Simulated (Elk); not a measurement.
**How settings move the results for TaRu**

```
CELL_PARAMETERS angstrom
3.17884 0.00000 0.00000
0.00000 3.17884 0.00000
0.00000 0.00000 3.17884
ATOMIC_POSITIONS crystal
Ta 0.50000 0.50000 0.50000
Ru 0.00000 0.00000 0.00000
```

Atom numbers follow the list: Ta1, Ru2.

The cell is the one relaxed in the Materials Project (mp-12110), not relaxed further here; entries there can be hypothetical.

Spin polarisation is left out, and whether a magnetic state lies lower isn't shown here.

No spin–orbit coupling, which matters for the heavy atoms here.

Sphere radii of the base run: Ta 2.48, Ru 2.31 bohr.

Theory: DFT, PBE, all-electron APW+lo, Dirac cores, scalar-relativistic bands (Elk 11.2.3 with local patches).

Settings: a Γ-centred 9×9×9 k mesh, Fermi–Dirac smearing of 0.0816 eV, R·Kmax = 8 on the mean sphere radius, lmax = 10, no spin polarisation; no run of a second program bears this one out, and levels, gaps and moments can depend on Elk's basis and start. One setting is then changed at a time.

The energy still moves near the base value, so the base itself isn't converged in absolute energy; differences converge sooner.

| rgkmax | free energy less the base's (meV/atom) | Ta1 1s below the Fermi level (eV) | charge in the sphere of Ta1 (e) | loops | basis size at Γ |
| --- | --- | --- | --- | --- | --- |
| 8.0 (base) | 0.0 | 67276.40 | 70.703 | 21 | 199 |
| 6 | 1441 | 67276.36 | 70.654 | 20 | 109 |
| 9 | ? | 67276.42 | 70.707 | 20 | 231 |
| 4.5 | 6876 | 67276.29 | 70.553 | 17 | 79 |
| 7.5 | ? | 67276.39 | 70.699 | 17 | 145 |

Task: What belongs in the row "9", column "free energy less the base's (meV/atom)"?

Result: -70.6.

Task: What belongs in the row "7.5", column "free energy less the base's (meV/atom)"?

Result: 95.8.

Time and hardware: 5 timed runs behind this (inputs of 2 atoms) took 20 to 70 s of wall time each (median 27 s), on one thread of AMD EPYC 9R45 (Zen 5) or Intel Xeon Platinum 8375C (Ice Lake), where recorded. Some hosts were shared, so the times are rough.
